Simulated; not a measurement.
Runs of the program on CoPd. It takes space group R-3m (No. 166, trigonal). The conventional cell has a = 2.692 Å, b = 2.692 Å, c = 12.882 Å, α = 90.00°, β = 90.00°, γ = 120.00°. Around Pd (site symmetry -3m) lie 6 Co at 2.65 Å and 6 Pd at 2.69 Å. Co (site symmetry -3m) is surrounded by 6 Pd at 2.65 Å and 6 Co at 2.69 Å. The cell comes from a database or a generator and needn't be the stable form of this composition.

```csv
task,level,cell,cutoff (eV),pressure (GPa),moment (μB)
band structure,LDA,as given,280,-16.3,2.17
band structure,PBEsol,as given,280,-10.1,2.19
single point,PBEsol,strain_shear_xy = 0,280,-10.1,2.19
band structure,r2SCAN,as given,280,-1.0,(a)
```

Alike in all rows: potentials or basis all-electron LAPW, scalar-relativistic; spin collinear, ferromagnetic start; k mesh 11 × 11 × 11; smearing fermi-dirac 0.05 eV; basis error allowed 0.001 eV/atom.

Problem. Fill in the values left out.

Solution. (a) 2.22.

Timing: 4 timed runs behind this (inputs of 2 atoms) needed 53 s to 12 min of wall time each, on 2 threads of Arm Neoverse V2. The hosts were shared with other jobs. The program was a development build.
